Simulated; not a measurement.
# C: checking an input

System: C, a measured crystal structure (space group Fd-3m); the cell holds 2 atoms. Source: COD entry 9012296; the sample's temperature and pressure aren't taken into account, and it need not be the stable phase.

Method: DFT, r2SCAN, PAW, plane waves, scalar-relativistic (development build ahead of 0.2.0).

```yaml
crystal:
  lattice:
    - [0.0, 1.78338, 1.78338]
    - [1.78338, 0.0, 1.78338]
    - [1.78338, 1.78338, 0.0]
  atoms:
    - { symbol: C, position: [0.5, 0.5, 0.5] }
    - { symbol: C, position: [0.75, 0.75, 0.75] }
hamiltonian:
  xc: r2scan
  pseudopotentials: { kind: paw }
basis:
  ecutwfc: 500
kpoints:
  mp_grid: { grid: [12, 12, 12] }
scf:
  occupations: { method: gaussian, width: 0.1 }
  lower_state_search: "off"
  algorithm: density_mixing
  max_iter: 70
  mixing: { algorithm: broyden, ndim: 8, beta: 2.0 }
output:
  forces: true
  stress: true
```

Gaps of semilocal functionals run low against measured ones.

Command:
```sh
dft run input.yaml --threads 2 --pin off --max-ram 5120MiB --backend cpu --events-out ev --progress --plain --runs-dir out
```

Machine: 2 threads of Arm Neoverse V2, on a shared host.

Question: Does the program run this input?

Answer: No, it refuses it: invalid value for `scf.mixing.beta`: must be finite and in (0, 1]; got 2

Question: What has to change?

Answer: The setting at fault is “Broyden, β 2.0, history 8”: with the default settings (MSR1 mixing, preconditioner none) the same cell converges in 6 iterations, with a gap of 4.37 eV on the k-mesh. Changes that cure it: β lowered to 0.5 (5 iterations).
